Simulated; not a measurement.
Clean, relaxed (111) surface of HfN, space group Fm-3m (No. 225) (top face towards +c; atoms held fixed, by place in the list: 1, 2, 3):

```
CELL_PARAMETERS angstrom
3.18308 0.00000 0.00000
-1.59154 2.75663 0.00000
0.00000 0.00000 24.79692
ATOMIC_POSITIONS crystal
N 0.33333 0.66667 0.34278
Hf 0.66667 0.33333 0.39519
N 0.00000 0.00000 0.44759
Hf 0.33333 0.66667 0.50060
N 0.66667 0.33333 0.54856
Hf 0.00000 0.00000 0.61445
N 0.33333 0.66667 0.64628
```

Theory: DFT PBEsol, scalar-relativistic, plane waves, PAW. Plane waves to 420 eV, a k mesh through Γ of 9×9×1 on the computed 7-atom cell and Gaussian smearing (0.10 eV); no spin polarisation. The cell repeats along c with a dipole correction in the vacuum.

The adsorption energy is E(slab + adsorbate) − E(slab) − E(free adsorbate, spin-polarised where open-shell). With the adsorbate the cell is lengthened along c to keep the vacuum.

(1) N (atom) is put at the top (N) at (0.33, 0.67) site, one adsorbate per 8.8 Å². What structure does it relax to?

Each end is the local minimum or symmetric point that its start leads to. The slab is only 7.8 Å thick, so the energies aren't converged with thickness.

For at least one of the starts the bottom face's work function also shifts by over 0.1 eV: the slab is too thin to screen the adsorbate, so the work functions aren't converged with thickness.

Spin polarisation was left out, and a magnetic state may lie lower.

Results:

(1) E_ads = -3.24 eV. Contacts: N–N 1.17 Å.

```
CELL_PARAMETERS angstrom
3.18308 0.00000 0.00000
-1.59154 2.75663 0.00000
0.00000 0.00000 26.79692
ATOMIC_POSITIONS crystal
N 0.33333 0.66667 0.31720
Hf 0.66667 0.33333 0.36569
N 0.00000 0.00000 0.41419
Hf 0.33333 0.66667 0.46401
N 0.66667 0.33333 0.51242
Hf 0.00000 0.00000 0.55761
N 0.33333 0.66667 0.61568
N 0.33333 0.66667 0.65940
```

Wall-clock times, where recorded: PBEsol cell relaxation (2 atoms), 10 s on 2 threads of Intel Xeon Platinum 8488C (Sapphire Rapids); PBEsol single point, 35 s on one thread (processor not recorded); PBEsol relaxation (4 runs, 7 to 8 atoms), 36 s to 1.9 min each on 2 threads of Intel Xeon 6975P-C (Granite Rapids). Launch command of the longest: `dft run input.yaml --threads 2 --pin off --max-ram 5120MiB --backend cpu --events-out ev --progress --plain --runs-dir out`. Each time covers all that its run computed. Some hosts were shared, so the times are rough. The program was a development build.
